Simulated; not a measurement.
## Elastic constants of AlIr at 5 GPa (stress–strain coefficients): input and output

Computed with DFT PBE, scalar-relativistic, plane waves, PAW.

It can be run as:
```bash
dft run input.yaml --threads 1 --pin off --backend cpu --events-out ev --progress --plain --runs-dir out  # memory cap (--max-ram) not shown
```

Input (bare energies are in eV):
```yaml
crystal:
  lattice:
    - [2.9957800614, 0.0, 0.0]
    - [0.0, 2.9957800614, 0.0]
    - [0.0, 0.0, 2.9957800614]
  atoms:
    - { symbol: Al, position: [0.0, 0.0, 0.0] }
    - { symbol: Ir, position: [0.5, 0.5, 0.5] }
basis:
  ecutwfc: 420
kpoints:
  mp_grid: { grid: [14, 14, 14] }
hamiltonian:
  xc: pbe
scf:
  occupations: { method: fermi_dirac, width: 0.15 }
output:
  forces: true
  stress: true
  eigenvalues: true
elastic:
  mode: relaxed_ion
  amplitude: 0.005
```

From the output:
```
--- Elastic constants: 2 strain directions × 4 members + reference (group order 48) ---
  dense FFT box of the reference and of every strained cell: 24×24×24
  strains applied: 11, 23; error gains: componentwise 1.00 (the most a stress slope's error grows in a printed constant), spectral 1.73 (1 for all six strains in a standard setting)
  C = ∂σ_k/∂η_j (tension-positive GPa; Voigt order 11 22 33 23 13 12):
       333.056    209.311    209.311     -0.000     -0.000     -0.000
       209.311    333.056    209.311     -0.000     -0.000     -0.000
       209.311    209.311    333.056     -0.000     -0.000     -0.000
        -0.000     -0.000      0.000    137.298     -0.000      0.000
         0.000      0.000     -0.000      0.000    137.298      0.000
         0.000     -0.000     -0.000      0.000      0.000    137.298
  reference stress σ⁰ (GPa):     -4.998     -4.998     -4.998     -0.000     -0.000     -0.000
  C* (energy form; C + prestress term) asymmetry max|C*_kj − C*_jk| = 1.705e-13 GPa — a small one proves nothing (zero by symmetry where the batch's group is 432, −43m or m−3m); a large one is finite-difference/SCF noise where every solve ...
  moduli (Voigt/Reuss/Hill, GPa): K = 250.56/250.56/250.56   G = 107.13/92.29/99.71   E = 264.10   ν = 0.324
  mechanically stable: yes (min eigenvalue of sym C = 123.75 GPa)
  strain η (Voigt 11):  stress-route row diagonal C_11 = 333.06 GPa, energy-path curvature d²(F+E_count+ΔE)/dδ²/Ω₀ = 333.10 GPa
    cells at ±δ against ±2δ: C11 333.66 and 335.46 GPa, apart by 0.54 % of the column's largest entry
         δ    σ_11 (GPa) F (eV) n_scf n_hpsi n_pw
    -1.000e-2      -8.6598      -12474.6659870       7   74657    544   relax 0 steps, max|allowed force component| 1.16e-28 eV/Å
    -5.000e-3      -6.7443      -12474.6724352       4   68435    552   relax 0 steps, max|allowed force component| 7.42e-29 eV/Å
     5.000e-3      -3.4078      -12474.6808679       5   69296    552   relax 0 steps, max|allowed force component| 2.37e-28 eV/Å
     1.000e-2      -1.9506      -12474.6831054       6   64902    552   relax 0 steps, max|allowed force component| 6.29e-29 eV/Å
  strain η (Voigt 23):  stress-route row diagonal C_44 = 137.30 GPa, energy-path curvature d²(F+E_count+ΔE)/dδ²/Ω₀ = 139.80 GPa
    cells at ±δ against ±2δ: C44 137.30 and 137.30 GPa, apart by 0.00 % of the column's largest entry
         δ    σ_23 (GPa) F (eV) n_scf n_hpsi n_pw
    -1.000e-2      -1.3730      -12474.6761757       7  118215    552   relax 0 steps, max|allowed force component| 5.75e-29 eV/Å
    -5.000e-3      -0.6865      -12474.6770569       4   93131    552   relax 0 steps, max|allowed force component| 6.31e-30 eV/Å
     5.000e-3       0.6865      -12474.6770569       4   91693    552   relax 0 steps, max|allowed force component| 6.31e-30 eV/Å
     1.000e-2       1.3730      -12474.6761757       6  105564    552   relax 0 steps, max|allowed force component| 1.50e-28 eV/Å
```

In a metal, frequencies and elastic constants depend on the k mesh and the smearing, soft modes and shear constants most. Spin–orbit coupling is left out, which can shift energies with elements as heavy as these. Other phases may be more stable at this pressure.

Time and hardware: the PBE elastic-constant run behind this (2 atoms in its input) took 35 s on one thread (processor not recorded). The program was a development build.
